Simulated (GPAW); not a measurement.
# Te2W in GPAW: convergence with plane-wave cutoff (eV)

Aim: find how far plane-wave cutoff (eV) must go before the results for Te2W settle, at LDA. This setting moves, with any that are tied to it; all else stays.

All numbers are computed with GPAW 26.7.0; they aren't measurements. Logs are shortened: lines on timing, memory, paths and dates and some standing lists are left out, and cuts for length are marked. The log counts tension as positive stress, the text compression.

## 1. The structure

The cell holds a slab with vacuum, 3 atoms: a = 3.561 Å, b = 3.561 Å, c = 17.382 Å, α = 90.00°, β = 90.00°, γ = 120.00°.

## 2. With plane-wave cutoff (eV) 200

Input file run.py:

```python
from ase.dft.bandgap import bandgap
from ase.io import read, write
from ase.units import GPa
from gpaw import GPAW, PW

atoms = read('POSCAR')

calc = GPAW(mode=PW(200),
            xc='LDA',
            kpts={'size': (5, 5, 1), 'gamma': True},
            occupations={'name': 'fermi-dirac', 'width': 0.05},
            nbands=25,
            convergence={'density': 1e-05, 'energy': 1e-05},
            maxiter=100,
            txt='gpaw.txt')
atoms.calc = calc
energy = atoms.get_potential_energy()
forces = atoms.get_forces()
stress = atoms.get_stress()
calc.write('gs.gpw')
write('result.traj', atoms)
print(f'Energy: {energy:.6f} eV')
print('Forces (eV/A):')
print(forces.round(4))
print('Stress (GPa):', (stress / GPa).round(3))
print('Fermi level:', round(calc.get_fermi_level(), 4), 'eV')
print(f'Gap: {bandgap(calc)[0]:.4f} eV, direct: {bandgap(calc, direct=True)[0]:.4f} eV')
```

Input file POSCAR:

```
Te2W
1.0
    3.5605951590      0.0000000000      0.0000000000
   -1.7802975795      3.0835658603      0.0000000000
    0.0000000000      0.0000000000     17.3823901800
W Te
1 2
Direct
    0.0000000000      0.0000000000      0.0000000000
    0.3333333333      0.6666666667      0.1031668700
    0.3333333333      0.6666666667      0.8968331300
```

Potentials or basis: the program's PAW data sets (release 1.2.1) made for this functional, pw.

Run with:

```
OMP_NUM_THREADS=1 python run.py
```

gpaw.txt:

```text
__  _  _
 | _ |_)|_||  |
 |__||  | ||/\| - 26.7.0

Input parameters:
  mode=PW(ecut=200.0),
  convergence={'density': 1e-05, 'energy': 1e-05},
  kpts=MonkhorstPack(size=(5, 5, 1), gamma=True),
  maxiter=100,
  nbands=25,
  occupations=Occupations(name='fermi-dirac', width=0.05),
  xc=XC(name='LDA')

Diagonalizing LCAO Hamiltonian
Converting LCAO to pw mode

         Te

         Te

       W

Atoms  # Å, Bohr magnetons
|   | symbol |         x |        y |         z |    initial magnetic moments |
|---|--------|-----------|----------|-----------|-----------------------------|
| 0 |      W |  0.000000 | 0.000000 |  0.000000 | ( 0.0000,  0.0000,  0.0000) |
| 1 |     Te | -0.000000 | 2.055711 |  1.793287 | ( 0.0000,  0.0000,  0.0000) |
| 2 |     Te | -0.000000 | 2.055711 | 15.589103 | ( 0.0000,  0.0000,  0.0000) |

Unit cell  # Å
| periodic |         x |        y |         z |   lengths |     angles |
|----------|-----------|----------|-----------|-----------|------------|
|      yes |  3.560595 | 0.000000 |  0.000000 |  3.560595 |  90.000000 |
|      yes | -1.780298 | 3.083566 |  0.000000 |  3.560595 |  90.000000 |
|      yes |  0.000000 | 0.000000 | 17.382390 | 17.382390 | 120.000000 |

Number of symmetries: 12
Symmetry operations  # r_c * U_cc + t_c -> r_c
|    | kind |            matrix            |
|----|------|------------------------------|
|  0 |  σ   |  1, 1, 0,  0,-1, 0,  0, 0, 1 |
|  1 |  C2  |  1, 1, 0,  0,-1, 0,  0, 0,-1 |
|  2 |  E   |  1, 0, 0,  0, 1, 0,  0, 0, 1 |
|  3 |  σ   |  1, 0, 0,  0, 1, 0,  0, 0,-1 |
|  4 |  C3  |  0, 1, 0, -1,-1, 0,  0, 0, 1 |
|  5 |  S3  |  0, 1, 0, -1,-1, 0,  0, 0,-1 |
|  6 |  σ   |  0,-1, 0, -1, 0, 0,  0, 0, 1 |
|  7 |  C2  |  0,-1, 0, -1, 0, 0,  0, 0,-1 |
|  8 |  σ   | -1, 0, 0,  1, 1, 0,  0, 0, 1 |
|  9 |  C2  | -1, 0, 0,  1, 1, 0,  0, 0,-1 |
| 10 |  C3  | -1,-1, 0,  1, 0, 0,  0, 0, 1 |
| 11 |  S3  | -1,-1, 0,  1, 0, 0,  0, 0,-1 |

BZ-sampling:
  Number of BZ points: 25
  Number of IBZ points: 5

  Monkhorst-Pack size: [5, 5, 1]
  Monkhorst-Pack shift: [0, 0, 0]

K-points  # in reciprocal-cell coordinates
|   |                                coordinates |     weight |
|---|--------------------------------------------|------------|
| 0 | (  0.00000000,   0.00000000,   0.00000000) | 0.04000000 |
| 1 | (  0.20000000,   0.00000000,   0.00000000) | 0.24000000 |
| 2 | (  0.40000000,  -0.20000000,   0.00000000) | 0.24000000 |
| 3 | (  0.40000000,   0.00000000,   0.00000000) | 0.24000000 |
| 4 | (  0.40000000,   0.40000000,   0.00000000) | 0.24000000 |

Plane wave coefficients: 1242
Cutoff: 200.0 eV

Spin-components: 1 (collinear spins)
Bands:           25
Projectors:      16
Spin-degeneracy: 2
Datatype:        complex128

Parallelization:
  kpt:    1
  domain: 1
  band:   1

Density:
  Valence electrons: 26.0
  Components: 1
  Grid points: [12 12 60]
  Charge: 0.0  # |e|

Potential:
  Grid points: [12 12 60]

species:
  W:
    name:    Tungsten
    Z:       74.0
    valence: 14
    core:    60
    charge:  0.0  # [|e|]
    compensation charges:
      type: gauss
      rc: 0.40  # [Å]
      lmax: 2
    cutoffs:
      filter: 2.36  # [Å]
      core: 3.02  # [Å]
    projectors
    | kind |    occ | energy [eV] | rcut [Å] |
    |------|--------|-------------|----------|
    |   5s |  2.000 |     -79.053 |    1.344 |
    |   6s |  2.000 |      -5.886 |    1.344 |
    |   5p |  6.000 |     -43.417 |    1.355 |
    |   6p |  0.000 |      -1.469 |    1.355 |
    |   5d |  4.000 |      -4.693 |    1.228 |
    |    d |        |      22.518 |    1.228 |

    Using partial waves for W as LCAO basis

  Te:
    name:    Tellurium
    Z:       52.0
    valence: 6
    core:    46
    charge:  0.0  # [|e|]
    compensation charges:
      type: gauss
      rc: 0.36  # [Å]
      lmax: 2
    cutoffs:
      filter: 2.09  # [Å]
      core: 3.17  # [Å]
    projectors
    | kind |    occ | energy [eV] | rcut [Å] |
    |------|--------|-------------|----------|
    |   5s |  2.000 |     -15.337 |    1.180 |
    |   5p |  4.000 |      -6.113 |    1.196 |
    |    s |        |      11.875 |    1.180 |
    |    p |        |      21.098 |    1.196 |
    |    d |        |       0.000 |    1.238 |

    Using partial waves for Te as LCAO basis

Reference energy: -807791.098500  # eV

eigensolver:
  PPCG
  Converge bands: occupied
  niter=2

density mixing:
  MSR1-Mixer
  Pratt-step length: 0.05
  Maximum mixing coefficient: 0.75
  Old densities: 10
  SVD Regularization: 0.005
  Good broyden scale: 1.0
  Trust region scale: 1.0
  Backstep threshold: 4.0
  History deletion threshold: 6.0
  Fourier metric: weight=20.0, sigma=0.015

occupation numbers:
  Fermi-Dirac:
    width: 0.0500  # eV

poisson solver:
  ecut: 1600.0  # eV

xc functional:
  name: None

convergence criteria:
- Maximum integral of absolute [dens]ity change: 1e-05 electrons / valence electron
- Maximum [total energy] change in last 3 cyles: 1e-05 eV / valence electron
- Maximum integral of absolute [eigenst]ate change: 4e-08 eV^2 / valence electron
maximum number of iterations: 100

SCF iterations
|iter     | |      energy | eigst |  dens |
|---------|-|-------------|-------|-------|
|iter:   1| |  -20.459261 | -0.38 |       |
|iter:   2| |  -20.370229 | -2.17 | -1.18 |
|iter:   3| |  -20.204126 | -2.34 | -1.23 |
|iter:   4| |  -20.141371 | -2.88 | -1.49 |
|iter:   5| |  -20.141531 | -4.03 | -2.03 |
|iter:   6| |  -20.140974 | -4.55 | -2.46 |
|iter:   7| |  -20.140958 | -5.41 | -3.11 |
|iter:   8| |  -20.140958c| -6.22 | -3.98 |
|iter:   9| |  -20.140958c| -6.91 | -4.56 |
|iter:  10| |  -20.140958c| -7.51c| -5.18c|

Converged in 10 steps
Energy contributions relative to reference atoms: (reference = -807791.098500)

Energy contributions:
  Kinetic:          26.119400
  Coulomb:         -25.721152
  Zero:             -0.117025
  External:          0.000000
  Xc:              -20.422180
  Entropy:          -0.000000
  Spinorbit:         0.000000
  ----------------------------
  Free energy:     -20.140958
  Extrapolated:    -20.140958

dipole moment: (-12.498392, -8.057781, -64.574741)  # |e|*Ang

Fermi level: 0.674
Eigenvalues  # (at kpt = [0.000, 0.000, 0.000])
| band index |      eig [eV] | occ [0-2] |
|------------|---------------|-----------|
|          0 |       -73.542 |     2.000 |
|        ... |               |           |
|          5 |       -11.678 |     2.000 |
|          6 |        -5.386 |     2.000 |
|          7 |        -1.756 |     2.000 |
|          8 |        -1.756 |     2.000 |
|          9 |        -1.732 |     2.000 |
|         10 |        -0.821 |     2.000 |
[... 8 lines left out ...]
|         19 |         5.258 |     0.000 |
|         20 |         6.160 |     0.000 |
|        ... |               |           |
|         24 |         9.169 |     0.000 |

Gap: 1.608 eV
Transition (v -> c):
  (s=0, k=4, n=12, [0.40, 0.40, 0.00]) -> (s=0, k=2, n=13, [0.40, -0.20, 0.00])
Direct/indirect transitions are different
Direct gap: 1.667 eV
Transition at: (s=0, k=4, n=12, [0.40, 0.40, 0.00])

Forces  # eV/Ang
|       x |       y |        z |
|---------|---------|----------|
| 0.00000 | 0.00000 |  0.00000 |  # W    0
| 0.00000 | 0.00000 | -0.48403 |  # Te   1
| 0.00000 | 0.00000 |  0.48403 |  # Te   2

Stress tensor  # eV/Ang^3
|        x |        y |        z |
|----------|----------|----------|
| 0.018566 | 0.000000 | 0.000000 |
| 0.000000 | 0.018566 | 0.000000 |
| 0.000000 | 0.000000 | 0.013815 |

# Writing to gs.gpw (mode='')
```

Wall time 3.3 s (1 thread of Arm Neoverse V2, shared host); peak memory 0.13 GiB.

What came out:

```yaml
Free_energy: -20.1410 eV
Largest_force: 0.484 eV/Å
Band_gap_on_the_k_mesh: 1.61 eV, indirect (least direct gap 1.67 eV)
```

## 3. With plane-wave cutoff (eV) 250

Edit run.py of step 2 so:

```diff
@@ -7,3 +7,3 @@
 
-calc = GPAW(mode=PW(200),
+calc = GPAW(mode=PW(250),
             xc='LDA',
```

POSCAR is that of step 2.

Potentials or basis: the program's PAW data sets (release 1.2.1) made for this functional, pw.

Run with:

```
OMP_NUM_THREADS=1 python run.py
```

It took 4.2 s on 1 thread of Arm Neoverse V2, shared host; peak memory 0.14 GiB.

What came out:

* Free energy: -20.3693 eV
* Largest force: 0.500 eV/Å
* Band gap on the k mesh: 1.61 eV, indirect (least direct gap 1.67 eV)

## 4. With plane-wave cutoff (eV) 300

Edit run.py of step 3 so:

```diff
@@ -7,3 +7,3 @@
 
-calc = GPAW(mode=PW(250),
+calc = GPAW(mode=PW(300),
             xc='LDA',
```

POSCAR is that of step 3.

Run with:

```
OMP_NUM_THREADS=1 python run.py
```

Run time: 5.7 s. Hardware: 1 thread of Arm Neoverse V2, shared host; peak memory 0.15 GiB.

Results:

```yaml
Free_energy: -20.5127 eV
Largest_force: 0.518 eV/Å
Band_gap_on_the_k_mesh: 1.60 eV, indirect (least direct gap 1.66 eV)
```

## 5. With plane-wave cutoff (eV) 350

Edit run.py of step 4 so:

```diff
@@ -7,3 +7,3 @@
 
-calc = GPAW(mode=PW(300),
+calc = GPAW(mode=PW(350),
             xc='LDA',
```

POSCAR is that of step 4.

Run with:

```
OMP_NUM_THREADS=1 python run.py
```

It took 6.4 s on 1 thread of Arm Neoverse V2, shared host; peak memory 0.15 GiB.

Results:

```yaml
Free_energy: -20.5971 eV
Largest_force: 0.521 eV/Å
Band_gap_on_the_k_mesh: 1.60 eV, indirect (least direct gap 1.66 eV)
```

## 6. With plane-wave cutoff (eV) 400

Edit run.py of step 5 so:

```diff
@@ -7,3 +7,3 @@
 
-calc = GPAW(mode=PW(350),
+calc = GPAW(mode=PW(400),
             xc='LDA',
```

POSCAR is that of step 5.

Potentials or basis: the program's PAW data sets (release 1.2.1) made for this functional, pw.

Run with:

```
OMP_NUM_THREADS=1 python run.py
```

Wall time 9.5 s (1 thread of Arm Neoverse V2, shared host); peak memory 0.17 GiB.

Results:

* Free energy: -20.6457 eV
* Largest force: 0.512 eV/Å
* Band gap on the k mesh: 1.60 eV, indirect (least direct gap 1.66 eV)

## 7. With plane-wave cutoff (eV) 500

Edit run.py of step 6 so:

```diff
@@ -7,3 +7,3 @@
 
-calc = GPAW(mode=PW(400),
+calc = GPAW(mode=PW(500),
             xc='LDA',
```

POSCAR is that of step 6.

Run with:

```
OMP_NUM_THREADS=1 python run.py
```

Run time: 11 s. Hardware: 1 thread of Arm Neoverse V2, shared host; peak memory 0.19 GiB.

The run converged. Its results:

```
Free energy            : -20.6801 eV
Largest force          : 0.516 eV/Å
Band gap on the k mesh : 1.60 eV, indirect (least direct gap 1.66 eV)
```

## 8. With plane-wave cutoff (eV) 600

Edit run.py of step 7 so:

```diff
@@ -7,3 +7,3 @@
 
-calc = GPAW(mode=PW(500),
+calc = GPAW(mode=PW(600),
             xc='LDA',
```

POSCAR is that of step 7.

Run with:

```
OMP_NUM_THREADS=1 python run.py
```

It took 16 s on 1 thread of Arm Neoverse V2, shared host; peak memory 0.21 GiB.

It converged, with:

```yaml
Free_energy: -20.6870 eV
Largest_force: 0.517 eV/Å
Band_gap_on_the_k_mesh: 1.60 eV, indirect (least direct gap 1.66 eV)
```

## 9. With plane-wave cutoff (eV) 800

Edit run.py of step 8 so:

```diff
@@ -7,3 +7,3 @@
 
-calc = GPAW(mode=PW(600),
+calc = GPAW(mode=PW(800),
             xc='LDA',
```

POSCAR is that of step 8.

Potentials or basis: the program's PAW data sets (release 1.2.1) made for this functional, pw.

Run with:

```
OMP_NUM_THREADS=1 python run.py
```

It took 23 s on 1 thread of Arm Neoverse V2, shared host; peak memory 0.26 GiB.

The run converged. Its results:

```yaml
Free_energy: -20.6883 eV
Largest_force: 0.517 eV/Å
Band_gap_on_the_k_mesh: 1.60 eV, indirect (least direct gap 1.66 eV)
```

## 10. With plane-wave cutoff (eV) 1000

Edit run.py of step 9 so:

```diff
@@ -7,3 +7,3 @@
 
-calc = GPAW(mode=PW(800),
+calc = GPAW(mode=PW(1000),
             xc='LDA',
```

POSCAR is that of step 9.

Run with:

```
OMP_NUM_THREADS=1 python run.py
```

Wall time 31 s (1 thread of Arm Neoverse V2, shared host); peak memory 0.32 GiB.

It converged, with:

```yaml
Free_energy: -20.6883 eV
Largest_force: 0.517 eV/Å
Band_gap_on_the_k_mesh: 1.60 eV, indirect (least direct gap 1.66 eV)
```

## 11. Summary

| plane-wave cutoff (eV) | energy less the tightest run, at zero smearing (meV/atom) | largest force (eV/Å) | gap on the mesh (eV) | SCF cycles | CPU time (s) | peak memory (GiB) |
| --- | --- | --- | --- | --- | --- | --- |
| 200 | 182.46 | 0.484 | 1.608 | 10 | 3.3 | 0.13 |
| 250 | 106.33 | 0.500 | 1.606 | 11 | 4.2 | 0.14 |
| 300 | 58.53 | 0.518 | 1.604 | 12 | 5.7 | 0.15 |
| 350 | 30.41 | 0.521 | 1.602 | 12 | 6.4 | 0.15 |
| 400 | 14.21 | 0.512 | 1.602 | 12 | 9.5 | 0.17 |
| 500 | 2.73 | 0.516 | 1.602 | 12 | 11 | 0.19 |
| 600 | 0.46 | 0.517 | 1.602 | 12 | 16 | 0.21 |
| 800 | 0.01 | 0.517 | 1.602 | 12 | 23 | 0.26 |
| 1000 | 0.00 | 0.517 | 1.602 | 12 | 31 | 0.32 |

Against the tightest run, the energy stays within 1 meV/atom from 600 on; the largest force stays within 0.005 eV/Å from 300 on; the gap on the mesh stays within 0.01 eV from 200 on. The tightest run that finished is the yardstick and may itself not be fully converged.

Caveats: spin-orbit coupling is left out, which moves the levels of the heavy elements.
